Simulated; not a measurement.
## Run times of several calculations on SiS2 with Br replacing S

SiS2 with Br replacing S, cell charge +1. Cell: 24 atoms, space group P1, a = 9.885 Å, b = 7.581 Å, c = 10.219 Å, α = 65.53°, β = 57.71°, γ = 70.20°.

All runs are DFT with the program on 1 thread of Intel Xeon Platinum 8488C (Sapphire Rapids) (x86_64; 4 cores open to the job, memory cap 3.0 GiB, no GPU), a shared host.

(1) Rank the runs by wall time, shortest first.
A. relaxation of the ions, PBE, 420 eV, 3×3×3 k-points, smearing 0.01 eV
B. single point, PBE, 420 eV, 3×3×3 k-points, smearing 0.01 eV
C. single point at relaxed positions, r2SCAN, 500 eV, 3×3×3 k-points, smearing 0.01 eV

Answers

(1) B (86 s, 1.1 GiB), C (2.6 min, 2.2 GiB), A (4.3 min, 1.2 GiB).
